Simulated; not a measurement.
Property card for LiCrO2

The calculation used DFT PBE, scalar-relativistic, plane waves, PAW.

Settings: cutoff 420 eV, Γ-centred mesh 12×12×12 on the computed 4-atom cell, Gaussian smearing of 0.02 eV; collinear spin from starting moments 0 2.66 0 0 μB.

The structure is relaxed at this level of theory with its symmetry kept. Whether it is the stable form of this composition wasn't checked.

```cif
data_structure
_symmetry_space_group_name_H-M 'P 1'
_symmetry_Int_Tables_number 1
_cell_length_a 5.0895
_cell_length_b 5.0895
_cell_length_c 5.0895
_cell_angle_alpha 33.629
_cell_angle_beta 33.629
_cell_angle_gamma 33.629
_cell_volume 36.02
loop_
_atom_site_label
_atom_site_type_symbol
_atom_site_fract_x
_atom_site_fract_y
_atom_site_fract_z
_atom_site_occupancy
Li1 Li 0.00000 0.00000 0.00000 1
Cr1 Cr 0.50000 0.50000 0.50000 1
O1 O 0.24117 0.24117 0.24117 1
O2 O 0.75883 0.75883 0.75883 1
```

| Property | Result |
| --- | --- |
| Space group | R-3m (No. 166) |
| Volume per atom | 9.01 Å³ |
| Formation energy from the elements' standard states (uncorrected) | -2.044 eV/atom |
| Kohn–Sham band gap | 1.15 eV |
| Löwdin character of the top 1 eV of the valence band | Cr 3d 79 %, O 2p 18 % |
| Löwdin character of the lowest 1 eV of the conduction band | Cr 3d 81 %, O 2p 13 % (semilocal functionals without a Hubbard U place empty 3d levels too low) |
| Bader charges (e) | Li (1 in the cell) 0.90, Cr (1 in the cell) 1.69, O (2 in the cell) -1.29 |
| Total moment | 3.00 μB per cell |
| Site moments (μB; atoms counted from 1 over the whole cell) | Cr (atom 2) 2.42 |

The cell holds one magnetic atom, so it can only be ferromagnetic; an antiferromagnetic order may lie lower.

Only this magnetic start was tried.

Cost: 1 run of about 0.89 core-minutes, on Intel Xeon Platinum 8375C (Ice Lake) (shared hosts).